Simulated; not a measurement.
**Mg2Ge under changes of volume**

One of the cells (21.621 Å³/atom); the others are scaled copies at fixed shape and fractional positions:

```
Ge Mg
1.0
     0.00000    3.18900    3.18900
     3.18900    0.00000    3.18900
     3.18900    3.18900    0.00000
Ge Mg
1 2
Direct
  0.00000 0.00000 0.00000
  0.75000 0.75000 0.75000
  0.25000 0.25000 0.25000
```

| Property | Result |
| --- | --- |
| Program | unnamed code |
| Functional | PBEsol |
| Potentials or basis | built-in PAW |
| Cutoff | 420 eV (not typed: the program's choice for these potentials) |
| k mesh | 7 × 7 × 7 |
| Occupations | fermi-dirac, width 0.05 eV |
| Spin | no spin polarisation |

```tsv
volume (Å³/atom)	energy over the lowest point (meV/atom)	pressure (GPa)	gap on the mesh (eV)
20.324	10.87	3.2	0.17
20.756	3.95	1.9	0.19
21.188	0.44	0.7	0.21
21.621	0.00	-0.4	0.22
22.053	2.33	-1.3	0.24
22.486	7.16	-2.2	0.25
22.918	?	?	?
```

Q: What does the run at 22.918 Å³/atom give?

A: Energy over the lowest point 14.25 meV/atom; pressure -3.0 GPa; gap on the mesh 0.27 eV.

Worked out: A Birch-Murnaghan fit of order 3 (a polynomial in V^(-2/3)) to the other rows has its minimum at 21.47 Å³/atom with B0 = V·E''(V) = 53 GPa and B' = 4.2. It gives 14.22 meV/atom at 22.918 Å³/atom, against the run's 14.25, and -dE/dV = -3.0 GPa, against -3.0. A straight line through the other rows of the gap, of slope 0.792 eV per unit of ln V, extrapolates to 0.27 eV, against the run's 0.27.

Energies are extrapolated to zero smearing.

Caveats: odd divisions of the mesh miss points on the zone boundary, where band edges often lie, so the gap on the mesh can be too wide; the PAW data sets come from PBE, with cores solved anew for the run's functional, which leaves a small shift of forces and pressure.

A mesh can miss the band edges. Spin-orbit coupling on Ge is left out.

Time and hardware: 7 timed runs behind this (PBEsol single point; inputs of 3 atoms) took 1.4 to 2 s of wall time each (median 1.5 s), on one thread of Intel Xeon at 2.3 GHz. Launch command: `dft run input.yaml --threads 1 --pin off --max-ram 3584MiB --backend cpu --events-out ev --progress --plain --runs-dir out`. The hosts were shared, so the times are rough. The program was a development build.
